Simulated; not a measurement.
# Pb: the effect of functional

Pb:

```
CELL_PARAMETERS angstrom
-1.93925 1.93925 1.93925
1.93925 -1.93925 1.93925
1.93925 1.93925 -1.93925
ATOMIC_POSITIONS crystal
Pb 0.00000 0.00000 0.00000
```

This isn't the form of Pb at room conditions, which is fcc.

The cell isn't the ideal one: volume scaled by 0.94.

Alike in all runs:

- Program: an electronic-structure code
- Task: single point
- Potentials or basis: all-electron LAPW, scalar-relativistic
- Basis error allowed: 0.001 eV/atom
- k mesh: 9 × 9 × 9
- Occupations: fermi-dirac, width 0.05 eV
- Spin: no spin polarisation

```tsv
functional	cutoff	pressure (GPa)
LDA	172 eV (chosen from the basis error)	?
PBEsol	172 eV (chosen from the basis error)	0.8
r2SCAN	171 eV (chosen from the basis error)	2.7
```

**Question.** What does the run with functional LDA give?

**Answer.** Pressure -0.8 GPa.

Runs at the PBE level aren't shown here.

Wall-clock times: LDA single point, 3 s; PBEsol single point, 3.1 s; r2SCAN single point, 4.5 s. They ran on one thread of Arm Neoverse V2. Each time covers all that its run computed. The hosts were shared with other jobs. The program was a development build.
